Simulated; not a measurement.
Theory: DFT PBE, scalar-relativistic, plane waves, PAW.

Settings: cutoff 420 eV, Γ-centred mesh 10×8×6 on the computed 4-atom cell, Gaussian smearing of 0.10 eV; no spin polarisation.

Structure with the computed forces (eV/Å) in the last three columns:

```xyz
4
Lattice="3.6407 -0.0260 -0.0500 -0.0371 5.0044 0.0110 -0.0923 0.0142 6.6067" Properties=species:S:1:pos:R:3:forces:R:3 pbc="T T T" pressure_GPa=2.25
Ba    0.0059    0.0048    1.0547   -0.1540    0.0090   -0.0590
Mg    1.7195    0.0040    4.3307    0.0520   -0.0510    0.0310
Mg    1.7716    2.5127    2.6525    0.0400   -0.0430    0.0370
Mg   -0.0781    2.4853    5.1365    0.0620    0.0840   -0.0090
```

Stress tensor (GPa, compression positive):

```
 1.13  0.14  0.41
 0.14  3.37 -0.17
 0.41 -0.17  2.27
```

Run time: the PBE single point behind this (4 atoms in its input) needed 2.1 min of wall time on one thread (processor not recorded). The program was a development build.
